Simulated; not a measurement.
# Does relaxation matter for the field gradients of Li₂CO₃?

Start: a structure deposited in the COD.

Space group C2/c (No. 15); a = 8.3526, b = 4.9735, c = 6.1894 Å, β = 114.68°.

| site | Wyckoff | site symmetry | x | y | z |
| --- | --- | --- | --- | --- | --- |
| Li | 8f | 1 | 0.6955 | 0.9443 | 0.8312 |
| C | 4e | 2 | 0.5000 | 0.5676 | 0.2500 |
| O7 | 4e | 2 | 0.5000 | 0.8231 | 0.2500 |
| O9 | 8f | 1 | 0.1468 | 0.9366 | 0.3136 |

One atom of each set is listed; the run and its k-mesh use a cell of 12 atoms with edges of 4.86, 4.86, 6.19 Å.

All values are calculated (DFT, PBE, plane waves and PAW, scalar-relativistic, 420 eV cutoff, Γ-centred 6×6×4 k-points, Fermi–Dirac smearing 0.02 eV), not measured.

The largest force at the start is 0.61 eV/Å. Relaxing the ions at fixed cell moves them by 0.033 Å at most (atom 2, Li) and 0.020 Å rms. End positions:

Li (0.6976, 0.9475, 0.8362)
C (0.5000, 0.5667, 0.2500)
O7 (0.5000, 0.8240, 0.2500)
O9 (0.1474, 0.9355, 0.3126)

| site | moved (Å) | first shell before | first shell after | V_zz before (10²¹ V/m²) | η before |
| --- | --- | --- | --- | --- | --- |
| Li | 0.033 | 4 O at 1.89–2.04 Å | 4 O at 1.89–2.01 Å | 0.097 | 0.69 |
| C | 0.004 | 3 O at 1.27–1.30 Å | 3 O at 1.28–1.30 Å | 2.65 | 0.15 |
| O7 | 0.005 | 1 C at 1.27 Å, 2 Li at 1.89 Å | 1 C at 1.28 Å, 2 Li at 1.89 Å | -11.87 | 0.95 |
| O9 | 0.011 | 1 C at 1.30 Å, 3 Li at 1.93–2.04 Å | 1 C at 1.30 Å, 3 Li at 1.94–2.01 Å | 12.36 | 0.89 |

Problem. What are V_zz and η after the relaxation?

Solution. 

```csv
site,V_zz after,η after,change of V_zz
Li,0.081,0.83,-0.02
C,2.64,0.14,-0.01
O7,-11.94,0.97,-0.07
O9,12.51,0.88,+0.15
```

The largest change of V_zz is on O9, from 12.36 to 12.51. In per cent, |V_zz| changes by -1 on C, +1 on O (all sites that start above 0.5).

With these PAW files V_zz is typically within 2 to 3 % of all-electron values, but misses above 10 % occur on Li.
Before: At this cell the principal stresses reach 5 GPa in size with PBE, which can matter for small gradients.

Timing: of two timed runs behind this (inputs of 12 atoms), the shorter needed 18 s of wall time and the longer 40 s, on one thread of Arm Neoverse V1. Launch command: `dft run input.yaml --threads 1 --pin off --max-ram 2560MiB --backend cpu --events-out ev --progress --plain --runs-dir out`. The hosts were shared, so the times are rough. The program was a development build.
